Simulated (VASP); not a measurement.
HfB: single point with PBE

Crystal: HfB.

```
CELL_PARAMETERS angstrom
0.00000 2.31000 2.31000
2.31000 0.00000 2.31000
2.31000 2.31000 0.00000
ATOMIC_POSITIONS crystal
Hf 0.49679 0.51141 0.50846
B 0.99035 0.99461 0.99282
```

The cell isn't the ideal one: atoms moved at random, drawn with an rms of 0.05 Å.

- Program: VASP 6.6.1
- Task: single point
- Functional: PBE
- Potentials or basis: VASP PAW PBE potentials, release 64 (Hf_pv, B)
- Cutoff: 520 eV
- k mesh: 10 × 10 × 10
- Occupations: fermi-dirac, width 0.05 eV
- Spin: no spin polarisation

- Pressure: 31.3 GPa
- Largest force: 1.168 eV/Å
- Band gap on the k mesh: none (metal or under the smearing width)

Forces in eV/Å, atoms in the order of the input:
```
Hf  -0.835 -0.563 -0.593
B    0.835  0.563  0.593
```

Stress tensor (GPa, compression positive):
```
31.84 -0.53 -0.56
-0.53 30.92 -0.38
-0.56 -0.38 31.01
```

Levels at points of the mesh, in eV from the Fermi level:
```
           k point  band 5  band 6  band 7  band 8  band 9  band 10
(0.00, 0.00, 0.00)    1.95    2.07    2.15    3.43    3.64     4.28
(0.50, 0.00, 0.00)   -4.07   -1.35   -1.32    6.51    6.52     7.57
(0.00, 0.50, 0.00)   -4.06   -1.36   -1.33    6.51    6.53     7.58
(0.00, 0.00, 0.50)   -4.06   -1.36   -1.33    6.51    6.52     7.58
(0.50, 0.50, 0.50)   -4.01   -1.40   -1.39    6.54    6.55     7.62
(0.50, 0.50, 0.00)   -1.19   -0.90    2.33    2.50    6.31     7.91
(0.00, 0.50, 0.50)   -1.16   -0.89    2.34    2.46    6.29     7.91
(0.50, 0.00, 0.50)   -1.19   -0.90    2.33    2.50    6.31     7.91
```

Run time: 72 s on 1 thread of AMD EPYC 9R45 (Zen 5), with other jobs on the host, peak memory 0.25 GiB.

Spin-orbit coupling is left out, which matters for the levels of Hf.
